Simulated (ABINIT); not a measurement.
Runs of ABINIT 10.8.3 (patched build) on Ag2S. The structure is cubic, space group Fm-3m (No. 225). The conventional cell has a = 6.248 Å, b = 6.248 Å, c = 6.248 Å, α = 90.00°, β = 90.00°, γ = 90.00°. Ag (site symmetry -43m) has 4 S at 2.71 Å as nearest neighbours. S (site symmetry m-3m) has 8 Ag at 2.71 Å as nearest neighbours. The cell is a database's computed one.

| task | level | potentials or basis | k mesh | cutoff (eV) | fine-grid cutoff | gap on the mesh (eV) | pressure (GPa) | V0 of scaled cells (Å³/atom) | B0 (GPa) |
| --- | --- | --- | --- | --- | --- | --- | --- | --- | --- |
| single point | r2SCAN | JTH PAW PBE v2.0 | 9 × 9 × 9 | 653 | 1251.72 eV | none | -1.4 | - | - |
| single point | LDA | JTH PAW LDA v2.0 | 6 × 6 × 6 | 544 | 1088.46 eV | none | (a) | - | - |
| equation of state | PBE | JTH PAW PBE v2.0 | 7 × 7 × 7 | 408 | 816.342 eV | - | - | (b) | 64 |
| equation of state | PBE+D2 | JTH PAW PBE v2.0 | 7 × 7 × 7 | 544 | 1088.46 eV | - | - | 19.90 | 58 |

Alike in all rows: no spin polarisation; cell as given; smearing fermi-dirac 0.05 eV.

**Question.** Estimate the missing entries.

**Answer.** (a) -8.0; (b) 20.25.

Caveats: pressures at fixed basis lie under the slope of the energies (some runs); the PAW data sets were made with another functional, which shifts forces and pressure a little (some runs).

A k mesh can miss the band edges, and the runs leave out spin-orbit coupling on Ag.

A gap of «none» marks a metal or a gap under the smearing width.

Wall times with 3 atoms in the input: LDA single point, 16 s; PBE equation of state, 93 s; PBE+D2 equation of state, 2.4 min; r2SCAN single point, 2.6 min. They ran on one thread of Arm Neoverse V2. Launch command: `abinit run.abi > log 2>&1`. This isn't a like-for-like benchmark. The hosts were shared with other jobs.
